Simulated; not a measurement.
AlGaN2: the effect of functional

Crystal: AlGaN2.

```
Ga Al N
1.0
     3.16611    0.00000    0.00000
    -1.58306    2.74193    0.00000
     0.00000    0.00000    5.13065
Ga Al N
1 1 2
Direct
  0.66667 0.33333 0.49717
  0.00000 0.00000 0.99926
  0.00000 0.00000 0.62816
  0.66667 0.33333 0.11180
```

The cell comes from a database or a generator and needn't be the stable form of this composition.

The cell isn't the ideal one: volume scaled by 1.02.

Alike in all runs:

| Property | Result |
| --- | --- |
| Program | unnamed code |
| Task | single point |
| Potentials or basis | built-in PAW |
| k mesh | 10 × 10 × 5 |
| Occupations | fermi-dirac, width 0.05 eV |
| Spin | no spin polarisation |

```csv
functional,cutoff,gap on the mesh (eV),pressure (GPa),largest force (eV/Å)
r2SCAN,500 eV (not typed: the program's choice for these potentials),3.22,-4.3,0.08
LDA,420 eV (not typed: the program's choice for these potentials),?,?,?
PBEsol,420 eV (not typed: the program's choice for these potentials),2.67,-3.6,0.14
```

Problem. What does the run with functional LDA give?

Solution. gap on the mesh 2.75 eV; pressure -8.5 GPa; largest force 0.18 eV/Å.

Caveats: odd divisions of the mesh miss points on the zone boundary, where band edges often lie, so the gap on the mesh can be too wide; the PAW data sets come from PBE, with cores solved anew for the run's functional, which leaves a small shift of forces and pressure.

Runs at the PBE level aren't shown here.

Wall times with 4 atoms in the input: LDA single point, 2.8 s; PBEsol single point, 3.5 s; r2SCAN single point, 5.3 s. They ran on one thread of Intel Xeon at 2.3 GHz. Launch command: `dft run input.yaml --threads 1 --pin off --max-ram 3584MiB --backend cpu --events-out ev --progress --plain --runs-dir out`. This isn't a like-for-like benchmark. The hosts were shared with other jobs. The program was a development build.
